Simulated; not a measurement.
# In2Se3: the effect of strain

In2Se3:

```
In Se
1.0
     3.97541    0.00000    0.00000
     1.98610    3.44403    0.00000
     0.01644    0.02833    9.46952
In Se
2 3
Direct
  0.66685 0.66583 0.18963
  0.33315 0.33417 0.81037
  0.66656 0.66882 0.67635
  0.33344 0.33118 0.32365
  0.00000 0.00000 0.00000
```

The cell comes from a database or a generator and needn't be the stable form of this composition.

Alike in all runs:

```yaml
Program: an electronic-structure code
Task: single point
Functional: PBEsol
Potentials_or_basis: built-in PAW
Cutoff: "420 eV (not typed: the program's choice for these potentials)"
k_mesh: 7 × 7 × 3
Occupations: fermi-dirac, width 0.05 eV
Spin: no spin polarisation
Kind_of_strain: uniaxial
```

```tsv
strain	gap on the mesh (eV)	pressure (GPa)	largest force (eV/Å)
-0.04	?	?	?
-0.02	0.24	0.1	0.21
-0.01	0.27	-0.5	0.12
0	0.31	-1.0	0.12
0.01	0.33	-1.5	0.12
0.02	0.34	-1.9	0.20
0.04	0.30	-2.8	0.39
```

**Question.** What does the run with strain -0.04 give?

**Answer.** gap on the mesh 0.17 eV; pressure 1.2 GPa; largest force 0.43 eV/Å.

Worked out: A parabola through the other rows of the gap on the mesh, of slope 7.93 eV per unit of strain there, extrapolates to 0.10 eV, against the run's 0.17. A parabola through the other rows of the pressure, of slope -62 GPa per unit of strain there, extrapolates to 1.3 GPa, against the run's 1.2. A parabola through the other rows of the largest force, of slope -15.3 eV/Å per unit of strain there, extrapolates to 0.43 eV/Å, against the run's 0.43.

Caveats: odd divisions of the mesh miss points on the zone boundary, where band edges often lie, so the gap on the mesh can be too wide; spin-orbit coupling is left out, which moves the levels of the heavy elements; the PAW data sets come from PBE, with cores solved anew for the run's functional, which leaves a small shift of forces and pressure.

A k mesh can miss the band edges.

Cost: 7 timed runs behind this (PBEsol single point; inputs of 5 atoms) needed 13 to 18 s of wall time each (median 14 s), on 2 threads of Arm Neoverse V2. Launch command: `dft run input.yaml --threads 2 --pin off --max-ram 5632MiB --backend cpu --events-out ev --progress --plain --runs-dir out`. The hosts were shared, and the program was a development build.
